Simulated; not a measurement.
# Ti3Si: scans of the energy surface

This session takes Ti3Si and sets out to strain the cell along the Voigt pattern (0, 0, 0, 1, 0, 0) and measure how stiffly atom 1 (Ti) is held.

Method: DFT PBEsol, scalar-relativistic, plane waves, PAW.

## Step 1: The starting structure

Symmetry: Fm-3m, No. 225, cubic system. Conventional cell: a = 6.216 Å, b = 6.216 Å, c = 6.216 Å, α = 90.00°, β = 90.00°, γ = 90.00°. Ti (site symmetry -43m) has 4 Si at 2.69 Å and 4 Ti at 2.69 Å as nearest neighbours. Ti (site symmetry m-3m) has 8 Ti at 2.69 Å as nearest neighbours. Around Si (site symmetry m-3m) lie 8 Ti at 2.69 Å.

As a file:

```cif
data_structure
_symmetry_space_group_name_H-M 'P 1'
_symmetry_Int_Tables_number 1
_cell_length_a 4.3953
_cell_length_b 4.3953
_cell_length_c 4.3953
_cell_angle_alpha 60.000
_cell_angle_beta 60.000
_cell_angle_gamma 60.000
_cell_volume 60.04
loop_
_atom_site_label
_atom_site_type_symbol
_atom_site_fract_x
_atom_site_fract_y
_atom_site_fract_z
_atom_site_occupancy
Ti1 Ti 0.75000 0.75000 0.75000 1
Ti2 Ti 0.25000 0.25000 0.25000 1
Ti3 Ti 0.00000 0.00000 0.00000 1
Si1 Si 0.50000 0.50000 0.50000 1
```

It goes back to an entry of the Materials Project, which need not be the stable form.

This cell was relaxed beforehand with the same method: volume 15.01 Å³/atom, gap on the mesh none (metal), site moments up to 0.7 μB.

## Step 2: Zero of energy

The reference gives a free energy of -8044.6944 eV, pressure -0.05 GPa, largest force 0.000 eV/Å and gap on the mesh none (metal). It was computed beforehand with the settings of the runs below.

## Step 3: Next: energy and stress against strain

The cell is strained by ε times the Voigt pattern (0, 0, 0, 1, 0, 0) (xx, yy, zz, yz, xz, xy; engineering shear), with fractional coordinates fixed (clamped ions). The stress on the pattern is the sum of the stress components weighted by it, tension positive.

## Step 4: Point ε = -0.0400

input.yaml reads:

```yaml
crystal:
  lattice:
    - [0.0, 3.0458143622, 3.0458143622]
    - [3.107973839, -0.0621594768, 3.107973839]
    - [3.107973839, 3.107973839, -0.0621594768]
  atoms:
    - { symbol: Ti, position: [0.75, 0.75, 0.75], spin: 0.19 }
    - { symbol: Ti, position: [0.25, 0.25, 0.25], spin: 0.19 }
    - { symbol: Ti, position: [0.0, 0.0, 0.0], spin: 0.8 }
    - { symbol: Si, position: [0.5, 0.5, 0.5] }
basis:
  ecutwfc: 420
kpoints:
  mp_grid: { grid: [14, 14, 14] }
hamiltonian:
  xc: pbesol
scf:
  occupations: { method: gaussian, width: 0.15 }
output:
  forces: true
  stress: true
  eigenvalues: true
  populations: true
magnetization:
  spin_polarized: true
```

Started as:

```bash
$ dft run input.yaml --threads 1 --pin off --max-ram 2560MiB --backend cpu --events-out ev --progress --plain --runs-dir out
```

Log, shortened:

```text
Warning: RAYON_NUM_THREADS=1 ignored (pool sized by the plan → 1); use --threads N
[...]
Pseudopotentials: kind: paw
Pseudopotential: Ti, paw, valence charge 12, recommended cutoff 420 eV (normal), Ti.paw
Pseudopotential: Si, paw, valence charge 4, recommended cutoff 420 eV (normal), Si.paw
Functional definition: PBEsol
[...]
Crystal: 4 atoms, lattice volume = 60.019 Å³
Basis set: ecut = 420 eV, 1199 PW (Γ), exchange–correlation on 60×60×60 points (8 copies of the dense FFT grid, shifted against one another)
Bands: 25, of which v1, the nominal top of the filled ones, is band 20 counted from 1 (19 counted from 0)
Symmetry: 8 space group operations
Space group: Immm (ITA 71), of the structure as read, at distance tolerance 3.9e-5 Å
Magnetic group: BNS 71.533 (UNI 631), of the structure as read, at distance tolerance 3.9e-5 Å
k-points: 428 of 2744
[...]
Starting moments: Σ|m| = 1.18 μB on 3 of 4 sites
[...]
SCF iter   1: F=—  HF=-8044.690278 eV  |F-HF|=—  |Δ(HF+E_count)|=         —  Δρ=3.40e-2 (↑3.40e-2 ↓2.13e-2)  dr2=1.52e0  dr2_m=7.81e-2  M=0.717 μB ∫|m|=0.750 μB  β_m=0.30  ethr=3.10e-3  ⟨swp⟩=4.9  Hψ=89138  notcnv=0
[...]
spin=Collinear: Kerker preconditioning applied to the charge; magnetization (m = ρ↑ − ρ↓) channel mixes plain (no charge-response kernel on spin).
[...]
the search or the solves at the SCF's close seem to have found levels that the self-consistency loop had missed (the run counts 1). By its estimate they hold under 1e-12 electrons; where the run keeps them, the occupations were computed again with them
SCF converged after 11 iterations
Magnetization: 1.2707 μB (20.6353 up, 19.3647 down)
Absolute magnetization: 1.3198 μB (∫|ρ↑−ρ↓|, with the PAW one-centre terms)
Spin contamination: 0.0310 ħ² per cell (⟨S²⟩ above its minimum at these occupations)
Per-site moments (μB) at R_I (Å): [(0.15382946598012548, 1.0955248210404633), (0.15382946598012592, 1.0955248210404638), (0.6525946354243395, 1.0955248210404633), (-0.017127263944434482, 1.0955248210404636)]
Free energy (F): -8044.671189 eV
[...]
E sigma→0 (E₀):  -8044.646758 eV
Entropy (-TS):   -0.048861 eV (-12.215 meV/atom)
Fermi energy:    14.123373 eV
[...]
--- Forces (eV/Å), atoms counted from 1 ---
  atom   1  Ti     0.10608467     0.00000000    -0.00000000
  atom   2  Ti    -0.10608467     0.00000000     0.00000000
  atom   3  Ti     0.00000000     0.00000000    -0.00000000
  atom   4  Si     0.00000000     0.00000000    -0.00000000
[...]
--- Stress (GPa, compression-positive) ---
        0.264359      -0.000000      -0.000000
       -0.000000       0.022389       3.112421
       -0.000000       3.112421       0.022389
  P = ⅓ Tr σ = 0.1030 GPa (1.030 kbar)
--- Band table (eV; the first three rows and the last of 856) ---
[... band rows left out ...]
[...]
--- Löwdin populations: 4 sites ---
  site symbol       q [e]    m [muB]
     0     Ti     11.6259     0.1789
     1     Ti     11.6259     0.1789
     2     Ti     11.8492     0.8654
     3     Si      4.5375    -0.0116
  spilling = 0.009040 (of n_electrons = 40.000000)
```

Wall time 84 s (1 thread of Intel Xeon Platinum 8488C (Sapphire Rapids), shared host); peak memory 1.1 GiB.

By site:

```csv
atom,moment in the atom's sphere (μB),Löwdin electrons
Ti1,0.15,11.63
Ti2,0.15,11.63
Ti3,0.65,11.85
Si4,-0.02,4.54
```

The Löwdin counts miss 0.36 of the 40 electrons, which the atomic orbitals do not span, so they are no charges.

## Step 5: Point ε = 0.0300

Edit input.yaml of step 4 so:

```diff
@@ -2,5 +2,5 @@
   lattice:
-    - [0.0, 3.0458143622, 3.0458143622]
-    - [3.107973839, -0.0621594768, 3.107973839]
-    - [3.107973839, 3.107973839, -0.0621594768]
+    - [0.0, 3.1545934466, 3.1545934466]
+    - [3.107973839, 0.0466196076, 3.107973839]
+    - [3.107973839, 3.107973839, 0.0466196076]
   atoms:
```

Started as:

```bash
$ dft run input.yaml --threads 1 --pin off --max-ram 2560MiB --backend cpu --events-out ev --progress --plain --runs-dir out
```

Log, shortened:

```text
Warning: RAYON_NUM_THREADS=1 ignored (pool sized by the plan → 1); use --threads N
[...]
Pseudopotentials: kind: paw
Pseudopotential: Ti, paw, valence charge 12, recommended cutoff 420 eV (normal), Ti.paw
Pseudopotential: Si, paw, valence charge 4, recommended cutoff 420 eV (normal), Si.paw
Functional definition: PBEsol
[...]
Crystal: 4 atoms, lattice volume = 60.029 Å³
Basis set: ecut = 420 eV, 1207 PW (Γ), exchange–correlation on 60×60×60 points (8 copies of the dense FFT grid, shifted against one another)
Bands: 25, of which v1, the nominal top of the filled ones, is band 20 counted from 1 (19 counted from 0)
Symmetry: 8 space group operations
Space group: Immm (ITA 71), of the structure as read, at distance tolerance 3.9e-5 Å
Magnetic group: BNS 71.533 (UNI 631), of the structure as read, at distance tolerance 3.9e-5 Å
k-points: 428 of 2744
[...]
Starting moments: Σ|m| = 1.18 μB on 3 of 4 sites
[...]
Free energy (F): -8044.681382 eV
[...]
E sigma→0 (E₀):  -8044.656934 eV
Entropy (-TS):   -0.048895 eV (-12.224 meV/atom)
Fermi energy:    14.122740 eV
[...]
--- Forces (eV/Å), atoms counted from 1 ---
  atom   1  Ti    -0.08026704     0.00000000    -0.00000000
  atom   2  Ti     0.08026704    -0.00000000     0.00000000
  atom   3  Ti     0.00000000     0.00000000     0.00000000
  atom   4  Si     0.00000000     0.00000000    -0.00000000
[...]
--- Stress (GPa, compression-positive) ---
        0.127307       0.000000       0.000000
        0.000000      -0.008746      -2.328022
        0.000000      -2.328022      -0.008746
  P = ⅓ Tr σ = 0.0366 GPa (0.366 kbar)
--- Band table (eV; the first three rows and the last of 856) ---
[... band rows left out ...]
[...]
--- Löwdin populations: 4 sites ---
  site symbol       q [e]    m [muB]
     0     Ti     11.6256     0.1801
     1     Ti     11.6256     0.1801
     2     Ti     11.8488     0.8716
     3     Si      4.5385    -0.0120
  spilling = 0.009040 (of n_electrons = 40.000000)
```

It took 80 s on 1 thread of Intel Xeon Platinum 8488C (Sapphire Rapids), shared host; peak memory 1.1 GiB.

## Step 6: Point ε = -0.0200

Edit input.yaml of step 5 so:

```diff
@@ -2,5 +2,5 @@
   lattice:
-    - [0.0, 3.1545934466, 3.1545934466]
-    - [3.107973839, 0.0466196076, 3.107973839]
-    - [3.107973839, 3.107973839, 0.0466196076]
+    - [0.0, 3.0768941006, 3.0768941006]
+    - [3.107973839, -0.0310797384, 3.107973839]
+    - [3.107973839, 3.107973839, -0.0310797384]
   atoms:
```

Started as:

```bash
$ dft run input.yaml --threads 1 --pin off --max-ram 2560MiB --backend cpu --events-out ev --progress --plain --runs-dir out
```

Log, shortened:

```text
Warning: RAYON_NUM_THREADS=1 ignored (pool sized by the plan → 1); use --threads N
[...]
Pseudopotentials: kind: paw
Pseudopotential: Ti, paw, valence charge 12, recommended cutoff 420 eV (normal), Ti.paw
Pseudopotential: Si, paw, valence charge 4, recommended cutoff 420 eV (normal), Si.paw
Functional definition: PBEsol
[...]
Crystal: 4 atoms, lattice volume = 60.037 Å³
Basis set: ecut = 420 eV, 1215 PW (Γ), exchange–correlation on 60×60×60 points (8 copies of the dense FFT grid, shifted against one another)
Bands: 25, of which v1, the nominal top of the filled ones, is band 20 counted from 1 (19 counted from 0)
Symmetry: 8 space group operations
Space group: Immm (ITA 71), of the structure as read, at distance tolerance 3.9e-5 Å
Magnetic group: BNS 71.533 (UNI 631), of the structure as read, at distance tolerance 3.9e-5 Å
k-points: 428 of 2744
[...]
Starting moments: Σ|m| = 1.18 μB on 3 of 4 sites
[...]
Free energy (F): -8044.688644 eV
[...]
E sigma→0 (E₀):  -8044.664189 eV
Entropy (-TS):   -0.048910 eV (-12.227 meV/atom)
Fermi energy:    14.122314 eV
[...]
--- Forces (eV/Å), atoms counted from 1 ---
  atom   1  Ti     0.05384636     0.00000000    -0.00000000
  atom   2  Ti    -0.05384636    -0.00000000     0.00000000
  atom   3  Ti     0.00000000     0.00000000    -0.00000000
  atom   4  Si     0.00000000     0.00000000     0.00000000
[...]
--- Stress (GPa, compression-positive) ---
        0.029677       0.000000       0.000000
        0.000000      -0.030726       1.549044
        0.000000       1.549044      -0.030726
  P = ⅓ Tr σ = -0.0106 GPa (-0.106 kbar)
--- Band table (eV; the first three rows and the last of 856) ---
[... band rows left out ...]
[...]
--- Löwdin populations: 4 sites ---
  site symbol       q [e]    m [muB]
     0     Ti     11.6254     0.1809
     1     Ti     11.6254     0.1809
     2     Ti     11.8485     0.8763
     3     Si      4.5392    -0.0123
  spilling = 0.009040 (of n_electrons = 40.000000)
```

Wall time 90 s (1 thread of Intel Xeon Platinum 8488C (Sapphire Rapids), shared host); peak memory 1.1 GiB.

## Step 7: The scan collected

The scan, with free energies counted from the undisturbed cell:

```csv
ε,ΔE (meV/atom),stress on the pattern (GPa),pressure (GPa),moment (μB/cell)
-0.0400,5.8,-3.11,0.1,1.27
-0.0200,1.4,-1.55,0.0,1.29
0.0000,0.0,0.00,0.0,1.29
0.0300,3.3,2.33,0.0,1.28
```

## Step 8: Next: moving one atom along a line

Atom 1 (Ti) is moved by x along the Cartesian unit vector (0.577, -0.577, -0.577); the cell and all other atoms stay fixed. Forces below are components along that vector, summed over the moved atoms. In a periodic cell its images move with it.

## Step 9: Point x = -0.100 Å

Edit input.yaml of step 6 so:

```diff
@@ -2,7 +2,7 @@
   lattice:
-    - [0.0, 3.0768941006, 3.0768941006]
-    - [3.107973839, -0.0310797384, 3.107973839]
-    - [3.107973839, 3.107973839, -0.0310797384]
+    - [0.0, 3.107973839, 3.107973839]
+    - [3.107973839, 0.0, 3.107973839]
+    - [3.107973839, 3.107973839, 0.0]
   atoms:
-    - { symbol: Ti, position: [0.75, 0.75, 0.75], spin: 0.19 }
+    - { symbol: Ti, position: [0.7778646298, 0.7407117901, 0.7407117901], spin: 0.19 }
     - { symbol: Ti, position: [0.25, 0.25, 0.25], spin: 0.19 }
```

Started as:

```bash
$ dft run input.yaml --threads 1 --pin off --max-ram 2560MiB --backend cpu --events-out ev --progress --plain --runs-dir out
```

Log, shortened:

```text
Warning: RAYON_NUM_THREADS=1 ignored (pool sized by the plan → 1); use --threads N
[...]
Pseudopotentials: kind: paw
Pseudopotential: Ti, paw, valence charge 12, recommended cutoff 420 eV (normal), Ti.paw
Pseudopotential: Si, paw, valence charge 4, recommended cutoff 420 eV (normal), Si.paw
Functional definition: PBEsol
[...]
Crystal: 4 atoms, lattice volume = 60.043 Å³
Basis set: ecut = 420 eV, 1211 PW (Γ), exchange–correlation on 60×60×60 points (8 copies of the dense FFT grid, shifted against one another)
Bands: 25, of which v1, the nominal top of the filled ones, is band 20 counted from 1 (19 counted from 0)
Symmetry: 6 space group operations
Space group: R3m (ITA 160), of the structure as read, at distance tolerance 3.9e-5 Å
Magnetic group: BNS 160.65 (UNI 1295), of the structure as read, at distance tolerance 3.9e-5 Å
k-points: 288 of 2744 (time reversal used)
[...]
Free energy (F): -8044.657088 eV
[...]
E sigma→0 (E₀):  -8044.632357 eV
Entropy (-TS):   -0.049462 eV (-12.365 meV/atom)
Fermi energy:    14.118380 eV
[...]
--- Forces (eV/Å), atoms counted from 1 ---
  atom   1  Ti     0.44341955    -0.44341955    -0.44341955
  atom   2  Ti    -0.04801682     0.04801682     0.04801682
  atom   3  Ti    -0.13701875     0.13701875     0.13701875
  atom   4  Si    -0.25838397     0.25838397     0.25838397
[...]
--- Stress (GPa, compression-positive) ---
        0.214550      -0.508382      -0.508382
       -0.508382       0.214550       0.508382
       -0.508382       0.508382       0.214550
  P = ⅓ Tr σ = 0.2145 GPa (2.145 kbar)
--- Band table (eV; the first three rows and the last of 576) ---
[... band rows left out ...]
[...]
--- Löwdin populations: 4 sites ---
  site symbol       q [e]    m [muB]
     0     Ti     11.6285     0.1750
     1     Ti     11.6253     0.1859
     2     Ti     11.8482     0.8701
     3     Si      4.5374    -0.0116
  spilling = 0.009013 (of n_electrons = 40.000000)
```

It took 99 s on 1 thread of Intel Xeon Platinum 8488C (Sapphire Rapids), shared host; peak memory 1.1 GiB.

Per atom:

```csv
atom,moment in the atom's sphere (μB),Löwdin electrons
Ti1,0.15,11.63
Ti2,0.16,11.63
Ti3,0.66,11.85
Si4,-0.02,4.54
```

The Löwdin counts miss 0.36 of the 40 electrons, which the atomic orbitals do not span, so they are no charges.

## Step 10: x = 0.075 Å

Edit input.yaml of step 9 so:

```diff
@@ -6,3 +6,3 @@
   atoms:
-    - { symbol: Ti, position: [0.7778646298, 0.7407117901, 0.7407117901], spin: 0.19 }
+    - { symbol: Ti, position: [0.7291015277, 0.7569661574, 0.7569661574], spin: 0.19 }
     - { symbol: Ti, position: [0.25, 0.25, 0.25], spin: 0.19 }
```

Started as:

```bash
$ dft run input.yaml --threads 1 --pin off --max-ram 2560MiB --backend cpu --events-out ev --progress --plain --runs-dir out
```

Log, shortened:

```text
Warning: RAYON_NUM_THREADS=1 ignored (pool sized by the plan → 1); use --threads N
[...]
Pseudopotentials: kind: paw
Pseudopotential: Ti, paw, valence charge 12, recommended cutoff 420 eV (normal), Ti.paw
Pseudopotential: Si, paw, valence charge 4, recommended cutoff 420 eV (normal), Si.paw
Functional definition: PBEsol
[...]
Crystal: 4 atoms, lattice volume = 60.043 Å³
Basis set: ecut = 420 eV, 1211 PW (Γ), exchange–correlation on 60×60×60 points (8 copies of the dense FFT grid, shifted against one another)
Bands: 25, of which v1, the nominal top of the filled ones, is band 20 counted from 1 (19 counted from 0)
Symmetry: 6 space group operations
Space group: R3m (ITA 160), of the structure as read, at distance tolerance 3.9e-5 Å
Magnetic group: BNS 160.65 (UNI 1295), of the structure as read, at distance tolerance 3.9e-5 Å
k-points: 288 of 2744 (time reversal used)
[...]
Free energy (F): -8044.675176 eV
[...]
E sigma→0 (E₀):  -8044.650562 eV
Entropy (-TS):   -0.049228 eV (-12.307 meV/atom)
Fermi energy:    14.119738 eV
[...]
--- Forces (eV/Å), atoms counted from 1 ---
  atom   1  Ti    -0.29168215     0.29168215     0.29168215
  atom   2  Ti     0.02591395    -0.02591395    -0.02591395
  atom   3  Ti     0.11215121    -0.11215121    -0.11215121
  atom   4  Si     0.15361762    -0.15361762    -0.15361762
[...]
--- Stress (GPa, compression-positive) ---
        0.086611       0.272704       0.272704
        0.272704       0.086611      -0.272704
        0.272704      -0.272704       0.086611
  P = ⅓ Tr σ = 0.0866 GPa (0.866 kbar)
--- Band table (eV; the first three rows and the last of 576) ---
[... band rows left out ...]
[...]
--- Löwdin populations: 4 sites ---
  site symbol       q [e]    m [muB]
     0     Ti     11.6268     0.1776
     1     Ti     11.6252     0.1834
     2     Ti     11.8484     0.8734
     3     Si      4.5386    -0.0121
  spilling = 0.009023 (of n_electrons = 40.000000)
```

Wall time 1.7 min (1 thread of Intel Xeon Platinum 8488C (Sapphire Rapids), shared host); peak memory 1.1 GiB.

## Step 11: At x = -0.050 Å

Edit input.yaml of step 10 so:

```diff
@@ -6,3 +6,3 @@
   atoms:
-    - { symbol: Ti, position: [0.7291015277, 0.7569661574, 0.7569661574], spin: 0.19 }
+    - { symbol: Ti, position: [0.7639323149, 0.745355895, 0.745355895], spin: 0.19 }
     - { symbol: Ti, position: [0.25, 0.25, 0.25], spin: 0.19 }
```

Started as:

```bash
$ dft run input.yaml --threads 1 --pin off --max-ram 2560MiB --backend cpu --events-out ev --progress --plain --runs-dir out
```

Log, shortened:

```text
Warning: RAYON_NUM_THREADS=1 ignored (pool sized by the plan → 1); use --threads N
[...]
Pseudopotentials: kind: paw
Pseudopotential: Ti, paw, valence charge 12, recommended cutoff 420 eV (normal), Ti.paw
Pseudopotential: Si, paw, valence charge 4, recommended cutoff 420 eV (normal), Si.paw
Functional definition: PBEsol
[...]
Crystal: 4 atoms, lattice volume = 60.043 Å³
Basis set: ecut = 420 eV, 1211 PW (Γ), exchange–correlation on 60×60×60 points (8 copies of the dense FFT grid, shifted against one another)
Bands: 25, of which v1, the nominal top of the filled ones, is band 20 counted from 1 (19 counted from 0)
Symmetry: 6 space group operations
Space group: R3m (ITA 160), of the structure as read, at distance tolerance 3.9e-5 Å
Magnetic group: BNS 160.65 (UNI 1295), of the structure as read, at distance tolerance 3.9e-5 Å
k-points: 288 of 2744 (time reversal used)
[...]
Free energy (F): -8044.685353 eV
[...]
E sigma→0 (E₀):  -8044.660829 eV
Entropy (-TS):   -0.049047 eV (-12.262 meV/atom)
Fermi energy:    14.121027 eV
[...]
--- Forces (eV/Å), atoms counted from 1 ---
  atom   1  Ti     0.21263846    -0.21263846    -0.21263846
  atom   2  Ti    -0.02270053     0.02270053     0.02270053
  atom   3  Ti    -0.06971364     0.06971364     0.06971364
  atom   4  Si    -0.12022917     0.12022917     0.12022917
[...]
--- Stress (GPa, compression-positive) ---
        0.015837      -0.229948      -0.229948
       -0.229948       0.015837       0.229948
       -0.229948       0.229948       0.015837
  P = ⅓ Tr σ = 0.0158 GPa (0.158 kbar)
--- Band table (eV; the first three rows and the last of 576) ---
[... band rows left out ...]
[...]
--- Löwdin populations: 4 sites ---
  site symbol       q [e]    m [muB]
     0     Ti     11.6260     0.1799
     1     Ti     11.6253     0.1826
     2     Ti     11.8483     0.8776
     3     Si      4.5392    -0.0123
  spilling = 0.009033 (of n_electrons = 40.000000)
```

It took 95 s on 1 thread of Intel Xeon Platinum 8488C (Sapphire Rapids), shared host; peak memory 1.1 GiB.

## Step 12: The scan collected

All points in order; energies are free energies above the reference cell:

```csv
x (Å),ΔE (meV/cell),force on the moved atoms (eV/Å),pressure (GPa),moment (μB/cell)
-0.100,37.4,0.768,0.2,1.28
-0.050,9.1,0.368,0.0,1.29
0.000,0.0,0.000,0.0,1.29
0.075,19.3,-0.505,0.1,1.28
```

## Step 13: Results

| quantity | value |
| --- | --- |
| slope of the stress at ε = 0, from the points at -0.0200, 0 and 0.0300 (energy and stress against strain) | 78 GPa |
| force constant along x, from the points at -0.050, 0 and 0.075 Å (moving one atom along a line) | 7.11 eV/Å² |

**Reading.** Energy and stress against strain: the slope of the stress at zero strain, 78 GPa, estimates C44 with clamped ions in this Cartesian frame; letting the atoms relax could not make it stiffer. The step is wide, so higher orders mix in. No sampled point lies below the undisturbed cell. Moving one atom along a line: near the site the force constant is 7.11 eV/Å²; for the mass of Ti against a rigid frame that is a vibration of about 201 cm⁻¹.
